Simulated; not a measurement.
Light or heavy electrons for an n-channel?

Plane-wave DFT, PBE, scalar-relativistic PAW potentials, cutoff 420 eV, no spin-orbit coupling; no spin polarisation. Relaxed crystals whose conduction band edge is a single valley at Γ; masses by central differences along the Cartesian axes of the standard setting.

| crystal | gap (eV) | gap kind | m_x | m_y | m_z (mₑ) |
| --- | --- | --- | --- | --- | --- |
| InP (F-43m) | 0.44 | direct | 0.039 | 0.039 | 0.039 |
| AlN (P6_3mc) | 4.03 | direct | 0.296 | 0.296 | 0.282 |
| AlAs (P6_3mc) | 1.69 | direct | 0.133 | 0.133 | 1.04 |
| GaN (P6_3mc) | 1.71 | direct | 0.16 | 0.16 | 0.144 |

Question: Take a film 7 nm thick, normal along z, current along x, at 300 K. Work out the injection velocity, the density-of-states capacitance and the confinement shift.

Answer: For a non-degenerate gas v_T = √(2k_BT/πm_x) = 5.38×10⁶ cm/s ÷ √(m_x/mₑ); one valley with both spins has C_Q = e²√(m_x m_y)/πħ² = 66.9 μF/cm² × √(m_x m_y)/mₑ; hard walls lift the first subband by ħ²π²/(2m_z t²) = 376 meV nm² ÷ (t² m_z/mₑ).
```tsv
crystal	v_T (10⁷ cm/s)	C_Q (μF/cm²)	shift (meV)
InP (F-43m)	2.72	2.6	197
AlN (P6_3mc)	0.99	19.8	27
AlAs (P6_3mc)	1.48	8.9	7
GaN (P6_3mc)	1.34	10.7	53
```

Question: With a gate oxide of 1 nm equivalent thickness (3.45 μF/cm²), which gives the most current per gate overdrive in the ballistic limit?

Answer: The gate capacitance is the series value C_G = 1/(1/C_ox + 1/C_Q), and the current goes as C_G v_T: InP (F-43m) 1.00, AlAs (P6_3mc) 0.91, GaN (P6_3mc) 0.87, AlN (P6_3mc) 0.72 (relative). For an isotropic mass C_G v_T peaks where C_Q = C_ox, at about 0.05 mₑ. This measure doesn't part those within 10 % of the top value: InP (F-43m), AlAs (P6_3mc). C_Q is the degenerate value and v_T the non-degenerate one; at high drain bias only forward-going states fill, which halves C_Q, while degeneracy raises the velocity, so values within about 10 % of each other aren't ranked. Scattering and the charge centroid are left out, and so are side valleys, which confinement lifts less and can make the lowest. Members with gaps over 3 eV here are hard to dope and contact. Where the shift is under 25 meV (AlAs (P6_3mc)) higher subbands (the second lies three shifts above the first) fill in part at 300 K, so C_Q is larger than given. Where the shift is over a third of the gap (InP (F-43m)) the band isn't parabolic that far up, so the true shift is smaller and the mass larger. Semilocal functionals give gaps too small and so, as a rule, masses too light.

Cost: about 3.4 core-minutes for the runs cited, on Arm Neoverse V1, Arm Neoverse V2, AMD EPYC 9R45 (Zen 5) (shared hosts).